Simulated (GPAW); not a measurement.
The system is PtS2.

```xyz
3
Lattice="3.5432 0.0000 0.0000 -1.7716 3.0685 0.0000 0.0000 0.0000 5.0388" Properties=species:S:1:pos:R:3 pbc="T T T"
Pt    0.0000    0.0000    0.0000
S     1.7716    1.0228    3.8950
S     0.0000    2.0457    1.1438
```

```yaml
Program: GPAW 26.7.0
Task: relaxation of cell and atoms
Functional: PBEsol
Dispersion: D3(BJ)+ATM
Potentials_or_basis: PAW data sets generated in the run's folder for this functional
Cutoff: 600 eV
Basis: pw
k_mesh: 6 × 6 × 4
Occupations: fermi-dirac, width 0.05 eV
Spin: no spin polarisation
```

At the start: pressure 3.7 GPa; volume 18.26 Å³/atom.

Q: Where does the relaxation end?

A: Over 14 steps the energy falls by 50.3 meV/atom and the volume is 16.30 Å³/atom (-10.7 %); space group P-3m1 (No. 164, to 0.05 Å).

The path:
| step | energy change (eV) | largest force (eV/Å) | pressure (GPa) | volume (Å³) |
| --- | --- | --- | --- | --- |
| 1 | 0.0000 | 0.9851 | 3.69 | 54.78 |
| 2 | -0.0293 | 0.6985 | 1.50 | 55.11 |
| 3 | -0.0552 | 0.1915 | -2.07 | 55.54 |
| 4 | -0.0594 | 0.1100 | -2.43 | 55.41 |
| 5 | -0.0754 | 0.1245 | -2.71 | 54.38 |
| 6 | -0.0843 | 0.1688 | -1.75 | 53.30 |
| 7 | -0.0901 | 0.0911 | -0.21 | 52.38 |
| 8 | -0.0941 | 0.0076 | 0.83 | 51.90 |
| 9 | -0.1016 | 0.1535 | 2.13 | 51.20 |
| 10 | -0.1157 | 0.3232 | 3.54 | 50.02 |
| 11 | -0.1339 | 0.3929 | 4.12 | 48.52 |
| 12 | -0.1451 | 0.2712 | 2.28 | 48.55 |
| 13 | -0.1507 | 0.0744 | 0.22 | 49.01 |
| 14 | -0.1510 | 0.0010 | 0.01 | 48.91 |

Final structure:
```
Pt S
1.0
     3.56457    0.00000    0.00000
    -1.78228    3.08701    0.00000
     0.00000    0.00000    4.44472
Pt S
1 2
Direct
  0.00000 0.00000 0.00000
  0.66667 0.33333 0.73241
  0.33333 0.66667 0.26759
```

Caveat: the real-space grid changes only in steps as the cell moves; pairwise dispersion overbinds metals, which lowers pressure and volume.

Time and hardware: the GPAW run behind this (3 atoms in its input) took 4.6 min of wall time on one thread of Arm Neoverse V2. The host was shared, so the time is rough.
